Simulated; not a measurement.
# Na2S (P6_3/mmc): exact exchange against the cheap answer (a further series), part 2 of 2

How far do hybrid functionals move Na2S (P6_3/mmc) from its cheap description, and at what price?

DFT at several levels, plane waves, PAW.

## Step 3: r²SCAN50

input.yaml

```yaml
crystal:
  lattice:
    - [4.4386880047, 0.0, 0.0]
    - [-2.2193440023, 3.8440165716, 0.0]
    - [0.0, 0.0, 5.7841544225]
  atoms:
    - { symbol: Na, position: [0.0, 0.0, 0.0] }
    - { symbol: Na, position: [0.0, 0.0, 0.5] }
    - { symbol: Na, position: [0.3333333333, 0.6666666667, 0.75] }
    - { symbol: Na, position: [0.6666666667, 0.3333333333, 0.25] }
    - { symbol: S, position: [0.3333333333, 0.6666666667, 0.25] }
    - { symbol: S, position: [0.6666666667, 0.3333333333, 0.75] }
basis:
  ecutwfc: 500
  ecutrho_ratio: 4
kpoints:
  mp_grid: { grid: [4, 4, 2] }
hamiltonian:
  xc: r2scan50
scf:
  occupations: { method: gaussian, width: 0.05 }
  n_extra_bands: 15
output:
  forces: true
  stress: true
  eigenvalues: true
  populations: true
  dos: { projected: true, de: 0.02 }
```

Command:

```sh
> dft run input.yaml --threads 4 --pin off --max-ram 8192MiB --backend cpu --events-out ev --progress --plain --runs-dir out
```

What it wrote:

```text
Warning: output.stress: scf.convergence.dr2_threshold = 1e-7 eV (the SCF's general default) is looser than the 6e-10 eV advised for a printed stress (1e-10 eV for each atom of the cell: 6). What an SCF threshold leaves in a stress goes as its square root, and in the free energy as the threshold itself, and one threshold admits the most on a small cell: of the crystals measured, under no hybrid functional and no lock of the moments, on runs that ended without the residual-converged pass, on stresses that held no estimate of that error, the worst erred by over 100 MPa in a component at 1e-7 eV an atom and by under 5 at 1e-10. Set scf.convergence.dr2_threshold to 6e-10 eV or tighter. The threshold is an SCF's pass mark: one that does not reach it within its budget of iterations ends unconverged, or closes short of it on a stop that the run arms, and scf.convergence.dr2_threshold's page says what that costs each kind of run
Warning: output.stress: scf.exx.energy_threshold = 1e-6 eV is looser than the 6e-8 eV advised for a stress under a hybrid functional (1e-8 eV for each atom of the cell: 6). Every SCF of the exchange loop can meet its threshold on dr2 while the loop round them stops early: no threshold on dr2 bounds what that leaves in the stress. Set scf.exx.energy_threshold to 6e-8 eV or tighter. The threshold is the loop's pass mark: a loop that does not reach it within its budget of cycles ends unconverged, and scf.exx.energy_threshold's page has the law
Warning: RAYON_NUM_THREADS=4 ignored (pool sized by the plan → 4); use --threads N
scf.n_extra_bands = 15 over 24 filled bands (N_el = 48.0): the run solves 39 bands
Engine: dft, aarch64-unknown-linux-gnu
Pseudopotentials: kind: paw
Pseudopotential: Na, paw, valence charge 9, recommended cutoff 500 eV (meta_gga), Na.paw
Pseudopotential: S, paw, valence charge 6, recommended cutoff 500 eV (meta_gga), S.paw
Functional definition: r2SCAN50
  parameter a = 0.5
  parameter k0 = 0.174
  parameter k1 = 0.065
  parameter a1 = 4.9479
  exchange = (1 - a)*r2scan_x(k0 = k0, k1 = k1, a1 = a1) + a*exact_x
  correlation = r2scan_c
Crystal: 6 atoms, lattice volume = 98.692 Å³
Basis set: ecut = 500 eV, 2487 PW (Γ), exchange–correlation on 144×144×180 points (64 copies of the dense FFT grid, shifted against one another)
Bands: 39, of which v1, the nominal top of the filled ones, is band 24 counted from 1 (23 counted from 0)
Symmetry: 24 space group operations
Space group: P63/mmc (ITA 194), of the structure as read, at distance tolerance 4.6e-5 Å
k-points: 8 of 32
Non-local potential: Na, projectors of the file, l = 0: 3, l = 1: 2, l = 2: 1
Non-local potential: S, projectors of the file, l = 0: 2, l = 1: 2, l = 2: 2
PAW form: soft (Blöchl's): semilocal exchange-correlation on the pseudo side does not see the compensation charge
PAW frozen core: Na, regenerated for the run's functional, and the local potential with it (the file was generated under x = pbe(κ = 0.804, μ = 0.2195149727645171), c = pbe(β = 0.06672455060314922))
PAW frozen core: S, regenerated for the run's functional, and the local potential with it (the file was generated under x = pbe(κ = 0.804, μ = 0.2195149727645171), c = pbe(β = 0.06672455060314922))
PAW one-centre angular grid: Na, 302 points (default); XC on 339 of its mesh's 2595 points in the sphere
PAW one-centre angular grid: S, 302 points (default); XC on 160 Gauss nodes
Initial density: superposition of atomic densities (neutral atoms: chi_scale 0, normalization atom), corrected by the library's trained network
Initial wavefunctions: pseudopotential atomic-orbital guess
Functional: x = r2scan, c = r2scan; τ floored in thin density (d = 2e-4 eV/Å³), warm-up for x = 0.5 r2scan + 0.5 exact, c = r2scan; τ floored in thin density (d = 2e-4 eV/Å³)
SCF iter   1: F=—  HF=-7772.546546 eV  |F-HF|=—  |Δ(HF+E_count)|=         —  Δρ=8.41e-3  dr2=3.29e-2  dr2_τ=1.23e-2  ethr=1.77e-3  ⟨swp⟩=9.2  Hψ=1459  notcnv=0
preconditioner: auto → none  [insulator: Δε(μ)=3.110 eV  Ē_g=13.935 eV  σ=0.050 eV  W_gap=1.00  n_scr=22 (ndim 8)  ℏωp=15.0 eV  f_vac=0.000  D(μ)=0.00/eV (n_scr^D=0)]
SCF iter   2: F=—  HF=-7772.612153 eV  |F-HF|=—  |Δ(HF+E_count)|=   6.56e-2  Δρ=2.33e-3  dr2=4.05e-3  dr2_τ=7.59e-4  ethr=6.84e-5  ⟨swp⟩=4.6  Hψ=858  notcnv=0  defer=5
SCF iter   3: F=-7772.612659 eV  HF=-7772.612538 eV  |F-HF|=1.21e-4  |Δ(HF+E_count)|=   3.85e-4  Δρ=9.08e-4  dr2=4.49e-4  dr2_τ=6.49e-5  ethr=8.44e-6  ⟨swp⟩=3.0  Hψ=559  notcnv=0
SCF 1 stopped early in 3 iterations: F = -7772.612659 eV  dr2 = 4.49e-4
Initial density: handed on by an earlier stage of this run
Initial wavefunctions: those handed on with the density
Functional: x = 0.5 r2scan + 0.5 exact, c = r2scan; τ floored in thin density (d = 2e-4 eV/Å³)
Frozen-core exchange: fock
SCF iter   1: F=—  HF=-7769.955225 eV  |F-HF|=—  |Δ(HF+E_count)|=         —  Δρ=5.68e-3  dr2=1.67e-2  dr2_τ=1.71e-3  ethr=9.36e-6  ⟨swp⟩=6.1  Hψ=1373  notcnv=0
preconditioner: auto → none  [insulator: Δε(μ)=6.070 eV  Ē_g=18.119 eV  σ=0.050 eV  W_gap=1.00  n_scr=22 (ndim 8)  ℏωp=15.0 eV  f_vac=0.000  D(μ)=0.00/eV (n_scr^D=0)]
SCF iter   2: F=—  HF=-7769.944931 eV  |F-HF|=—  |Δ(HF+E_count)|=   1.03e-2  Δρ=9.66e-4  dr2=3.36e-3  dr2_τ=1.07e-4  ethr=9.36e-6  ⟨swp⟩=3.0  Hψ=722  notcnv=0
SCF iter   3: F=—  HF=-7769.959179 eV  |F-HF|=—  |Δ(HF+E_count)|=   1.42e-2  Δρ=1.08e-3  dr2=8.08e-4  dr2_τ=2.13e-5  ethr=1.23e-6  ⟨swp⟩=4.0  Hψ=850  notcnv=0
iter 4 solved again at ethr=2.50e-8 eV; its pass at ethr=1.23e-6 eV (dr2=1.20e-5 eV) is discarded
SCF iter   4: F=—  HF=-7769.958793 eV  |F-HF|=—  |Δ(HF+E_count)|=   3.85e-4  Δρ=1.49e-4  dr2=1.42e-4  dr2_τ=2.60e-6  ethr=2.50e-8  ⟨swp⟩=2.2  Hψ=1244  notcnv=0
Mixer restart at iter 4: flushing history
SCF iter   5: F=—  HF=-7769.959238 eV  |F-HF|=—  |Δ(HF+E_count)|=   4.45e-4  Δρ=1.75e-4  dr2=5.32e-5  dr2_τ=1.00e-6  ethr=2.50e-8  ⟨swp⟩=4.0  Hψ=843  notcnv=0
SCF iter   6: F=-7769.959236 eV  HF=-7769.959237 eV  |F-HF|=1.50e-6  |Δ(HF+E_count)|=   9.38e-7  Δρ=5.08e-5  dr2=2.62e-6  dr2_τ=1.71e-7  ethr=2.50e-8  ⟨swp⟩=3.1  Hψ=582  notcnv=0
SCF 2 stopped early in 6 iterations: F = -7769.959236 eV  dr2 = 2.62e-6
hybrid outer 1: dexx = +1.754e-2 eV, tail = 2.79e-4 eV
Frozen-core exchange: fock
SCF iter   1: F=—  HF=-7769.959436 eV  |F-HF|=—  |Δ(HF+E_count)|=         —  Δρ=1.68e-4  dr2=1.27e-5  dr2_τ=5.89e-7  ethr=2.91e-6  ⟨swp⟩=4.1  Hψ=698  notcnv=0
preconditioner: auto → none  [insulator: Δε(μ)=6.161 eV  Ē_g=18.135 eV  σ=0.050 eV  W_gap=1.00  n_scr=22 (ndim 8)  ℏωp=15.0 eV  f_vac=0.000  D(μ)=0.00/eV (n_scr^D=0)]
SCF iter   2: F=—  HF=-7769.959434 eV  |F-HF|=—  |Δ(HF+E_count)|=   1.98e-6  Δρ=6.84e-5  dr2=2.12e-6  dr2_τ=3.72e-7  ethr=2.42e-8  ⟨swp⟩=3.0  Hψ=651  notcnv=0
SCF iter   3: F=—  HF=-7769.959433 eV  |F-HF|=—  |Δ(HF+E_count)|=   8.33e-7  Δρ=2.84e-5  dr2=3.45e-7  dr2_τ=8.10e-9  ethr=4.38e-9  ⟨swp⟩=3.2  Hψ=652  notcnv=0
SCF iter   4: F=—  HF=-7769.959433 eV  |F-HF|=—  |Δ(HF+E_count)|=   4.46e-7  Δρ=7.53e-6  dr2=1.81e-8  dr2_τ=9.18e-10  ethr=6.22e-10  ⟨swp⟩=3.4  Hψ=684  notcnv=0  defer=1
SCF iter   5: F=-7769.959433 eV  HF=-7769.959433 eV  |F-HF|=8.51e-10  |Δ(HF+E_count)|=   2.68e-8  Δρ=1.12e-6  dr2=8.35e-10  dr2_τ=2.26e-11  ethr=3.36e-11  ⟨swp⟩=4.0  Hψ=771  notcnv=0  defer=5
SCF 3 converged in 5 iterations: F = -7769.959433 eV  dr2 = 8.35e-10
  Residual-converged pass: ⟨swp⟩=2.0  Hψ=446  notcnv=0  max |occ|·‖R‖ = 2.2e-6 eV (tolerance 2.4e-6 eV)  dr2=8.46e-10  dr2_τ=2.49e-11  dr2_onsite=3.31e-10  max |Δocc| = 0.0e0
hybrid outer 2: dexx = +6.382e-6 eV, tail = 1.89e-7 eV, Δε = 5.44e-3 eV (about 2.31e-4 eV left of the loop's levels)
Frozen-core exchange: fock
SCF iter   1: F=—  HF=-7769.959433 eV  |F-HF|=—  |Δ(HF+E_count)|=         —  Δρ=6.29e-6  dr2=1.23e-8  dr2_τ=2.54e-9  ethr=1.97e-9  ⟨swp⟩=6.1  Hψ=773  notcnv=0
preconditioner: auto → none  [insulator: Δε(μ)=6.160 eV  Ē_g=18.135 eV  σ=0.050 eV  W_gap=1.00  n_scr=22 (ndim 8)  ℏωp=15.0 eV  f_vac=0.000  D(μ)=0.00/eV (n_scr^D=0)]
SCF iter   2: F=-7769.959433 eV  HF=-7769.959433 eV  |F-HF|=1.67e-9  |Δ(HF+E_count)|=   2.03e-9  Δρ=2.43e-6  dr2=1.53e-9  dr2_τ=8.69e-11  ethr=2.40e-11  ⟨swp⟩=3.6  Hψ=631  notcnv=0  defer=2
SCF 4 converged in 2 iterations: F = -7769.959433 eV  dr2 = 1.53e-9
  Residual-converged pass: ⟨swp⟩=2.1  Hψ=503  notcnv=0  max |occ|·‖R‖ = 2.3e-6 eV (tolerance 2.4e-6 eV)  dr2=1.54e-9  dr2_τ=8.55e-11  dr2_onsite=7.33e-10  max |Δocc| = 0.0e0
hybrid outer 3: dexx = +6.955e-9 eV, tail = 5.70e-9 eV, Δε = 1.73e-4 eV (about 3.26e-5 eV left of the loop's levels), ΔF = 1.39e-17 eV/Å (tail 1.47e-17)
hybrid SCF converged: 3 outer / 13 inner (+3 warm-up), last move |dexx| = 6.96e-9 eV, tail = 5.70e-9 eV
Stability not checked: this state was not tested for a lower state beside it, because the functional holds exact exchange (a hybrid, or Hartree-Fock), whose exchange loop this test does not read (fock_operator; see scf.lower_state_search)
Free energy (F): -7769.959433 eV
Frozen-core exchange: fock
Harris-Foulkes:  -7769.959433 eV  (|F-HF|=1.67e-9)
Internal energy: -7769.959433 eV  (E = F + TS)
E sigma→0 (E₀):  -7769.959433 eV
Fermi energy:    6.752715 eV
--- Per-component energies (eV) ---
  E_band       = -1068.593431
  E_kinetic    = 709.591645
  E_local      = -4955.818372  (includes V_loc(G=0)·N_el)
  E_nonlocal   = 520.830446
  E_hartree    = 1767.690422
  E_xc         = -184.858250
  E_vxc        = -217.257050  (∫ρ·V_xc dr)
  E_exx        = -432.460081  (= α·E_x^exact, valence–valence)
  E_paw        = -2006.581694  (= ΣΔE_a)
  E_vpaw       = 195.487215  (= ΣTr[D̂ρ^β])
  E_aug_tail   = -0.000003  (compensation charges beyond the density's cutoff)
  E_vtau       = 8.114937  (kinetic-family band-sum trace: ∫τ·v_τ [+ j·A + Jᵃ·Aᵃ] dr)
  E_ewald      = -3187.630339
  E_core_change = -0.723210  (= ΣΔE_core)
  E_smearing   = -0.000000  (= −TS)
  E_closure    = 0.000001  (closes the sum)
  Σ components = -7769.959433   (vs F -7769.959433, Δ=9.09e-13)
--- Forces (eV/Å), atoms counted from 1 ---
  atom   1  Na     0.00000000     0.00000000     0.00000000
  atom   2  Na     0.00000000     0.00000000    -0.00000000
  atom   3  Na     0.00000000     0.00000000     0.00000000
  atom   4  Na    -0.00000000    -0.00000000    -0.00000000
  atom   5  S      0.00000000    -0.00000000    -0.00000000
  atom   6  S      0.00000000     0.00000000     0.00000000
  max |Σ_I F_I| component: 5.92e-30 eV/Å
--- Stress (GPa, compression-positive) ---
        8.029790      -0.000000      -0.000000
       -0.000000       8.029790       0.000000
       -0.000000       0.000000       8.684350
  P = ⅓ Tr σ = 8.2480 GPa (82.480 kbar)
--- Band table (eV; the first three rows and the last of 8) ---
  k-point 0: bands = ["-57.2490", "-57.2325", "-56.2804", "-56.2792", "-25.3267", "-25.1673", "-25.1673", "-25.1360", "-25.1360", "-25.1312", "-24.2506", "-24.2506", "-24.2360", "-24.2360", "-24.2113", "-24.1817", "-10.6031", "-9.5145", "-0.0742", "1.7145", "1.7145", "2.5158", "2.5158", "3.6727", "9.8327", "11.4087", "13.9262", "13.9262", "14.7806", "14.7806", "15.0411", "15.0411", "15.4022", "17.6456", "17.6456", "17.9752", "19.2419", "21.6955", "23.7246"]
  k-point 1: bands = ["-57.2408", "-57.2408", "-56.2798", "-56.2798", "-25.2294", "-25.2294", "-25.1517", "-25.1517", "-25.1517", "-25.1517", "-24.2432", "-24.2432", "-24.2432", "-24.2432", "-24.1967", "-24.1967", "-10.0852", "-10.0852", "1.4227", "1.4227", "2.0959", "2.0959", "2.0959", "2.0959", "11.4276", "11.4276", "13.5215", "13.5215", "13.5215", "13.5215", "15.8389", "15.8389", "18.6746", "18.6746", "18.6746", "18.6746", "20.5935", "20.5935", "21.4477"]
  k-point 2: bands = ["-57.2488", "-57.2324", "-56.2803", "-56.2793", "-25.3289", "-25.1710", "-25.1706", "-25.1422", "-25.1366", "-25.1305", "-24.2516", "-24.2488", "-24.2485", "-24.2388", "-24.2036", "-24.1852", "-10.3290", "-9.5246", "0.3810", "0.7856", "1.4217", "1.6188", "2.5635", "3.1095", "11.3363", "12.2248", "13.4835", "14.0051", "14.2229", "14.2847", "14.9467", "16.1386", "16.8205", "17.3166", "19.4513", "20.3079", "21.0333", "22.1654", "22.5755"]
  k-point 7: bands = ["-57.2404", "-57.2404", "-56.2798", "-56.2798", "-25.2314", "-25.2314", "-25.1635", "-25.1635", "-25.1541", "-25.1541", "-24.2549", "-24.2549", "-24.2468", "-24.2468", "-24.1907", "-24.1907", "-9.7633", "-9.7633", "0.0216", "0.0216", "1.1652", "1.1652", "2.8387", "2.8387", "12.4169", "12.4169", "14.0063", "14.0063", "14.9806", "14.9806", "15.9587", "15.9587", "17.9882", "17.9882", "19.2803", "19.2803", "20.7330", "20.7330", "22.1605"]
--- Löwdin populations: 6 sites ---
  site symbol       q [e]
     0     Na      8.3153
     1     Na      8.3153
     2     Na      8.3354
     3     Na      8.3354
     4      S      7.2483
     5      S      7.2483
  spilling = 0.004207 (of n_electrons = 48.000000)
```

Run time: 18 s. Hardware: 4 threads of Arm Neoverse V1, shared host; peak memory 1.2 GiB.

Read off: volume 16.449 Å³/atom, pressure 8.25 GPa, gap on the mesh 6.16 eV.

States per cell in windows of 1 eV (zero at the valence-band top), total and by projection:

| from | to | total | S 3p | Na 3s |
| --- | --- | --- | --- | --- |
| -7 | -6 | 0.00 | 0.00 | 0.00 |
| -6 | -5 | 0.00 | 0.00 | 0.00 |
| -5 | -4 | 0.00 | 0.00 | 0.00 |
| -4 | -3 | 3.22 | 2.60 | 0.52 |
| -3 | -2 | 3.85 | 3.54 | 0.20 |
| -2 | -1 | 4.10 | 3.96 | 0.04 |
| -1 | 0 | 0.83 | 0.81 | 0.00 |
| 0 | 1 | 0.00 | 0.00 | 0.00 |
| 1 | 2 | 0.00 | 0.00 | 0.00 |
| 2 | 3 | 0.00 | 0.00 | 0.00 |
| 3 | 4 | 0.00 | 0.00 | 0.00 |
| 4 | 5 | 0.00 | 0.00 | 0.00 |
| 5 | 6 | 0.00 | 0.00 | 0.00 |
| 6 | 7 | 0.04 | 0.00 | 0.02 |
| 7 | 8 | 0.94 | 0.09 | 0.61 |
| 8 | 9 | 3.02 | 0.23 | 2.09 |
| 9 | 10 | 0.67 | 0.03 | 0.37 |

The projection uses the shells of the potentials' files: it has no valence p orbitals on Na, so such weight is missing from the shares.

## Step 4: The sweep

This closing draws on all 2 parts.

| level | exact exchange | gap on the mesh (eV) | change of gap (eV) | pressure (GPa) | wall time | CPU time |
| --- | --- | --- | --- | --- | --- | --- |
| PBE (earlier series) | 0.00 | 2.46 | 0 | 10.5 | 0.87 s | 2.9 s |
| HSE06 | 0.25 | 3.51 | +1.06 | 9.4 | 9.5 s | 32 s |
| r²SCAN50 | 0.50 | 6.16 | +3.70 | 8.2 | 18 s | 63 s |

Changes count from PBE. Times are on 4 threads of Arm Neoverse V1, shared host; the hybrid runs also made densities of states.

Against 2.46 eV at PBE, the runs with exact exchange give 3.51 (HSE06) to 6.16 eV (r²SCAN50). The pressure spans 8.2 to 10.5 GPa, negative where a level wants a smaller cell on this coarse mesh, whose own error is in all of them. The median run with exact exchange took 16 times the CPU time of the cheap one. The cutoffs differ: 500 eV for r²SCAN50, 420 eV otherwise. Gaps are over this coarse mesh alone, and total energies of different levels can't be compared. The program warned that the SCF threshold is loose for the stress of this hybrid run.
